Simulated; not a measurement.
## VS: input and output of an SCF run

The cell (4 atoms) is VS as a measured crystal structure (space group P6_3/mmc). Source: COD entry 9008922; it may be a high-temperature, high-pressure or metastable form.

Computed with a development build ahead of 0.2.0, DFT, PBE, PAW, plane waves, scalar-relativistic.

The input:

```yaml
crystal:
  lattice:
    - [3.36000201, 0.0, 0.0]
    - [-1.68000101, 2.9098471, 0.0]
    - [0.0, 0.0, 5.813]
  atoms:
    - { symbol: V, position: [0.0, 0.0, 0.0] }
    - { symbol: V, position: [0.0, 0.0, 0.5] }
    - { symbol: S, position: [0.33333333, 0.66666667, 0.25] }
    - { symbol: S, position: [0.66666667, 0.33333333, 0.75] }
hamiltonian:
  xc: pbe
  pseudopotentials: { kind: paw }
basis:
  ecutwfc: 420
kpoints:
  mp_grid: { grid: [7, 7, 4] }
scf:
  occupations: { method: fermi_dirac, width: 0.03 }
  lower_state_search: "off"
  algorithm: density_mixing
  max_iter: 50
  mixing: { algorithm: broyden, ndim: 3, beta: 0.7, preconditioner: none }
output:
  forces: true
  stress: true
```

Launched as:
```sh
dft run input.yaml --threads 2 --pin off --max-ram 5120MiB --backend cpu --events-out ev --progress --plain --runs-dir out
```

What the program printed (shortened):

```
Pseudopotentials: kind: paw
Pseudopotential: V, paw, valence charge 13, recommended cutoff 420 eV (normal), V.paw
Pseudopotential: S, paw, valence charge 6, recommended cutoff 420 eV (normal), S.paw
Functional definition: PBE
Crystal: 4 atoms, lattice volume = 56.834 Å³
Basis set: ecut = 420 eV, 1135 PW (Γ), exchange–correlation on 48×48×80 points (8 copies of the dense FFT grid, shifted against one another)
Bands: 23, of which v1, the nominal top of the filled ones, is band 19 counted from 1 (18 counted from 0)
Symmetry: 24 space group operations
Space group: P63/mmc (ITA 194), of the structure as read, at distance tolerance 3.8e-5 Å
k-points: 24 of 196
Non-local potential: V, projectors of the file, l = 0: 3, l = 1: 2, l = 2: 3, l = 3: 1
Non-local potential: S, projectors of the file, l = 0: 2, l = 1: 2, l = 2: 2
Initial density: superposition of atomic densities (neutral atoms: chi_scale 0, normalization atom), corrected by the library's trained network
Initial wavefunctions: pseudopotential atomic-orbital guess
Functional: x = pbe(κ = 0.804, μ = 0.2195149727645171), c = pbe(β = 0.06672455060314922)
SCF iter   1: F=—  HF=-7632.229452 eV  |F-HF|=—  |Δ(HF+E_count)|=         —  Δρ=3.91e-3  dr2=4.81e-3  ethr=1.77e-3  ⟨swp⟩=5.4  Hψ=2279  notcnv=0
SCF iter   2: F=—  HF=-7632.230552 eV  |F-HF|=—  |Δ(HF+E_count)|=   1.10e-3  Δρ=4.16e-3  dr2=1.08e-2  ethr=1.26e-5  ⟨swp⟩=2.0  Hψ=1248  notcnv=0  κ⁻¹=1.0e0(r=1)
SCF iter   3: F=—  HF=-7632.228716 eV  |F-HF|=—  |Δ(HF+E_count)|=   1.84e-3  Δρ=1.29e-3  dr2=9.41e-4  ethr=1.26e-5  ⟨swp⟩=2.0  Hψ=1006  notcnv=0  κ⁻¹=2.9e-2(r=2)
SCF iter   4: F=—  HF=-7632.228650 eV  |F-HF|=—  |Δ(HF+E_count)|=   6.62e-5  Δρ=2.92e-4  dr2=1.63e-5  ethr=2.48e-6  ⟨swp⟩=2.0  Hψ=764  notcnv=0  κ⁻¹=2.2e-3(r=3)
SCF iter   5: F=—  HF=-7632.228666 eV  |F-HF|=—  |Δ(HF+E_count)|=   1.64e-5  Δρ=3.83e-5  dr2=4.21e-7  ethr=4.30e-8  ⟨swp⟩=2.0  Hψ=803  notcnv=0  κ⁻¹=7.1e-4(r=3)
SCF iter   6: F=-7632.228666 eV  HF=-7632.228666 eV  |F-HF|=1.09e-9  |Δ(HF+E_count)|=   1.56e-7  Δρ=5.20e-6  dr2=1.04e-8  ethr=2.63e-10  ⟨swp⟩=4.0  Hψ=1853  notcnv=0
SCF 1 converged in 6 iterations: F = -7632.228666 eV  dr2 = 1.04e-8
  greatest PAW one-centre occupation: 0.999 electrons in one spin orbital (limit 2), on the V atom at site 1 (counted from 0), in its partial waves of l = 0
SCF converged after 6 iterations
Stability not checked: this state was not tested for a lower state beside it, because the mixer in use, unlike msr1, does not test its closes by its own steps (another_mixer; see scf.mixing.algorithm and scf.lower_state_search)
Free energy (F): -7632.228666 eV
Harris-Foulkes:  -7632.228666 eV  (|F-HF|=1.09e-9)
Internal energy: -7632.212203 eV  (E = F + TS)
E sigma→0 (E₀):  -7632.220435 eV
Entropy (-TS):   -0.016463 eV (-4.116 meV/atom)
Fermi energy:    14.194895 eV
--- Per-component energies (eV) ---
  E_band       = -310.139954
  E_kinetic    = 892.401883
  E_local      = -2408.866619  (includes V_loc(G=0)·N_el)
  E_nonlocal   = -32.536123
  E_hartree    = 1078.140224
  E_xc         = -456.795979
  E_vxc        = -508.195681  (∫ρ·V_xc dr)
  E_paw        = -3428.540011  (= ΣΔE_a)
  E_vpaw       = -409.218314  (= ΣTr[D̂ρ^β])
  E_aug_tail   = 0.000542  (compensation charges beyond the density's cutoff)
  E_ewald      = -3276.016119
  E_smearing   = -0.016463  (= −TS)
  E_closure    = -0.000000  (closes the sum)
  Σ components = -7632.228666   (vs F -7632.228666, Δ=0.00e0)
--- Forces (eV/Å), atoms counted from 1 ---
  atom   1  V     -0.00000000     0.00000000    -0.00000000
  atom   2  V      0.00000000    -0.00000000     0.00000000
  atom   3  S     -0.00000000    -0.00000000     0.00000000
  atom   4  S      0.00000000     0.00000000     0.00000000
  max |Σ_I F_I| component: 2.31e-18 eV/Å
--- Stress (GPa, compression-positive) ---
      -11.009254       0.000000       0.000000
        0.000000     -11.009254       0.000000
        0.000000       0.000000       3.753431
  P = ⅓ Tr σ = -6.0884 GPa (-60.884 kbar)
```

Spin is off, though the compound may be magnetic.

The run took 1.3 s on 2 threads of Arm Neoverse V2 (shared host), peak memory 0.32 GiB.
